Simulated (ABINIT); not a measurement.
Crystal: TlBr.

```
Tl Br
1.0
     3.98000    0.00000    0.00000
     0.00000    3.98000    0.00000
     0.00000    0.00000    3.98000
Tl Br
1 1
Direct
  0.00000 0.00000 0.00000
  0.50000 0.50000 0.50000
```

```yaml
Program: ABINIT 10.8.3 (patched build)
Task: single point
Functional: PBE
Potentials_or_basis: JTH PAW PBE v2.0
Cutoff: 599 eV
k_mesh: 7 × 7 × 7
Occupations: fermi-dirac, width 0.05 eV
Spin: no spin polarisation
```

On this cell: pressure 1.2 GPa; largest force zero by symmetry; band gap on the k mesh 2.30 eV, direct.

The same run follows on a disturbed copy (atoms moved at random, drawn with an rms of 0.05 Å):

```xyz
2
Lattice="3.9800 0.0000 0.0000 0.0000 3.9800 0.0000 0.0000 0.0000 3.9800" Properties=species:S:1:pos:R:3 pbc="T T T"
Tl   -0.0628    0.0002    0.0514
Br    1.9593    1.9569    1.9865
```

Problem. What does the disturbed cell give?

Solution. The energy moves by +0.4 meV/atom; pressure 1.2 GPa; largest force 0.021 eV/Å; band gap on the k mesh 2.30 eV, direct.

Forces in eV/Å, atoms in the order of the input:
```
Tl   0.010 -0.010 -0.016
Br  -0.010  0.010  0.016
```

Caveats: spin-orbit coupling is left out, which as a rule narrows the gap of such compounds by several tenths of an eV; an odd mesh through Γ misses points on the zone boundary, where band edges often lie.

Of two timed runs behind this (PBE single point; inputs of 2 atoms), the shorter needed 22 s of wall time and the longer 2.3 min, on one thread of Arm Neoverse V1. Launch command: `abinit run.abi > log 2>&1`. The hosts were shared with other jobs.
